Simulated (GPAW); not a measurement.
Input of a GPAW 26.7.0 run:

File run.py:

```python
from ase.dft.bandgap import bandgap
from ase.io import read, write
from ase.units import GPa
from gpaw import GPAW, PW

atoms = read('POSCAR')

calc = GPAW(mode=PW(600),
            xc='PBE',
            kpts={'size': (9, 9, 5), 'gamma': True},
            occupations={'name': 'methfessel-paxton', 'order': 0, 'width': 0.027000000000000003},
            nbands=25,
            convergence={'density': 1e-05, 'energy': 1e-05},
            maxiter=150,
            txt='gpaw.txt')
atoms.calc = calc
energy = atoms.get_potential_energy()
forces = atoms.get_forces()
stress = atoms.get_stress()
calc.write('gs.gpw')
write('result.traj', atoms)
print(f'Energy: {energy:.6f} eV')
print('Forces (eV/A):')
print(forces.round(4))
print('Stress (GPa):', (stress / GPa).round(3))
print('Fermi level:', round(calc.get_fermi_level(), 4), 'eV')
print(f'Gap: {bandgap(calc)[0]:.4f} eV, direct: {bandgap(calc, direct=True)[0]:.4f} eV')
```

POSCAR

```
TaS2
1.0
    3.3500000000      0.0000000000      0.0000000000
   -1.6750000000      2.9011851027      0.0000000000
    0.0000000000      0.0000000000      5.8600000000
Ta S
1 2
Direct
    0.0000000000      0.0000000000      0.0000000000
    0.6666666667      0.3333333333      0.7500000000
    0.3333333333      0.6666666667      0.2500000000
```

Potentials or basis: GPAW PAW data sets (gpaw-data 1.2.1), pw.

The run is started by

```bash
$ OMP_NUM_THREADS=1 python run.py
```

(1) Predict the band gap on the k mesh.

(2) Estimate the largest force.

(3) Predict the pressure.

Results:

(1) none (metal or under the smearing width).

(2) 1.297 eV/Å.

(3) 9.5 GPa.

Caveat: this functional lacks dispersion, which binds the layers, so the pressure and a relaxed spacing across them are unreliable; forces of over 1 eV/Å show positions far from the minimum, so gaps and moduli don't describe the material at rest.

The PBE single point behind this (3 atoms in its input) took 32 s of wall time on one thread of Arm Neoverse V2. The host was shared with other jobs, which can slow a run.
